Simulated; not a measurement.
GaAgS2: opening a crack plane

GaAgS2, I-42d, a = 5.651 Å, c = 10.497 Å. The structure is a COD entry; whether it is the stable form wasn't checked. The program: PBEsol, PAW, 420 eV, Γ-centred 5×6×3 mesh on 16 atoms, Gaussian smearing 0.05 eV; no spin polarisation. One cut on (011) per cell of 16 atoms is opened rigidly by x, between planes of S and Ag that stand 0.78 Å apart; y is the energy per area (33.688 Å², 1 eV/Å² = 16.02 J/m²).

```
x (Å) y (J/m²)
 0.00     0.000
 0.25     0.126
 0.50     0.390
 1.00     0.950
 1.50         ?
 2.00     1.570
 3.00     1.728
 6.00     1.776
```

Fit the universal binding curve y = W[1 − (1 + x/l) e^(−x/l)] to the other rows, give the peak stress, and predict the missing value.

Least squares gives W = 1.78 J/m² and l = 0.560 Å. The stress dy/dx peaks at x = l with W/(e l) = 11.7 GPa, for rigid faces. At x = 1.50: x/l = 2.679, y = 1.330 J/m². The run gave 1.347 J/m², so the fit is 0.017 J/m² too low, within twice the rms miss on the fitted rows (0.009 J/m²).

Cost: 9 runs of about 20 core-minutes in all, on Intel Xeon Platinum 8581C (Emerald Rapids) (shared hosts).